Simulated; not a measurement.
HgS under changes of volume

One of the cells (25.047 Å³/atom); the others are scaled copies at fixed shape and fractional positions:

```xyz
2
Lattice="0.0000 2.9259 2.9259 2.9259 0.0000 2.9259 2.9259 2.9259 0.0000" Properties=species:S:1:pos:R:3 pbc="T T T"
Hg    0.0000    0.0000    0.0000
S     4.3888    4.3888    4.3888
```

Measurements of this composition are mostly on another form, of space group No. 152.

| Item | Value |
| --- | --- |
| Program | unnamed code |
| Functional | HSE06 |
| Potentials or basis | built-in PAW |
| Cutoff | 420 eV (not typed: the program's choice for these potentials) |
| k mesh | 6 × 6 × 6 |
| Occupations | fermi-dirac, width 0.05 eV |
| Spin | no spin polarisation |

```csv
volume (Å³/atom),energy over the lowest point (meV/atom),pressure (GPa),gap on the mesh (eV)
23.544,?,?,?
24.045,30.79,5.5,0.49
24.546,16.19,3.8,0.46
25.047,6.56,2.4,0.43
25.548,1.31,1.0,0.40
26.049,0.00,-0.2,0.36
26.550,2.21,-1.2,0.33
```

Problem. What does the run at 23.544 Å³/atom give?

Solution. Energy over the lowest point 50.87 meV/atom; pressure 7.4 GPa; gap on the mesh 0.52 eV.

Worked out: A Birch-Murnaghan fit of order 3 (a polynomial in V^(-2/3)) to the other rows has its minimum at 25.98 Å³/atom with B0 = V·E''(V) = 59 GPa and B' = 4.9. It gives 50.92 meV/atom at 23.544 Å³/atom, against the run's 50.87, and -dE/dV = 7.4 GPa, against 7.4. A straight line through the other rows of the gap, of slope -1.63 eV per unit of ln V (its deformation potential), extrapolates to 0.53 eV, against the run's 0.52.

Energies are extrapolated to zero smearing.

Caveats: spin-orbit coupling is left out, which moves the levels of the heavy elements; the PAW data sets come from PBE, with cores solved anew for the run's functional, which leaves a small shift of forces and pressure; the thresholds are loose for stress.

Time and hardware: 7 timed runs behind this (HSE06 single point; inputs of 2 atoms) needed 15 to 20 s of wall time each (median 18 s), on one NVIDIA H100 GPU, with 2 threads of AMD EPYC 7R13 (Zen 3). The hosts were shared, so the times are rough. The program was a development build.
